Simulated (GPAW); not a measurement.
Input of a GPAW 26.7.0 run:

Contents of run.py:

```python
from ase.dft.bandgap import bandgap
from ase.io import read, write
from ase.units import GPa
from gpaw import GPAW, PW

atoms = read('POSCAR')

calc = GPAW(mode=PW(600),
            xc='PBE',
            kpts={'size': (8, 8, 4), 'gamma': True},
            occupations={'name': 'methfessel-paxton', 'order': 0, 'width': 0.028999999999999998},
            nbands=18,
            convergence={'density': 1e-05, 'energy': 1e-05},
            maxiter=150,
            txt='gpaw.txt')
atoms.calc = calc
energy = atoms.get_potential_energy()
forces = atoms.get_forces()
stress = atoms.get_stress()
calc.write('gs.gpw')
write('result.traj', atoms)
print(f'Energy: {energy:.6f} eV')
print('Forces (eV/A):')
print(forces.round(4))
print('Stress (GPa):', (stress / GPa).round(3))
print('Fermi level:', round(calc.get_fermi_level(), 4), 'eV')
print(f'Gap: {bandgap(calc)[0]:.4f} eV, direct: {bandgap(calc, direct=True)[0]:.4f} eV')
```

The input POSCAR:

```
GaP
1.0
    3.8417188846      0.0000000000      0.0000000000
   -1.9208594423      3.3270261483      0.0000000000
    0.0000000000      0.0000000000      6.3329327300
Ga P
2 2
Direct
    0.3333333333      0.6666666667      0.0000544900
    0.6666666667      0.3333333333      0.5000544900
    0.3333333333      0.6666666667      0.3739455100
    0.6666666667      0.3333333333      0.8739455100
```

Potentials or basis: GPAW PAW data sets (gpaw-data 1.2.1), pw.

Command:

```bash
$ OMP_NUM_THREADS=1 python run.py
```

Task: What does it give for the band gap on the k mesh?

Result: 1.41 eV, direct.

Task: Estimate the pressure.

Result: 4.5 GPa.

Task: What does it give for the largest force?

Result: 0.012 eV/Å.

Stress tensor (GPa, compression positive):
```
4.56 0.00 0.00
0.00 4.56 0.00
0.00 0.00 4.46
```

 A k mesh can miss the band edges.

Run time: the PBE single point behind this (4 atoms in its input) took 23 s of wall time on one thread of Arm Neoverse V2. The host was shared with other jobs.
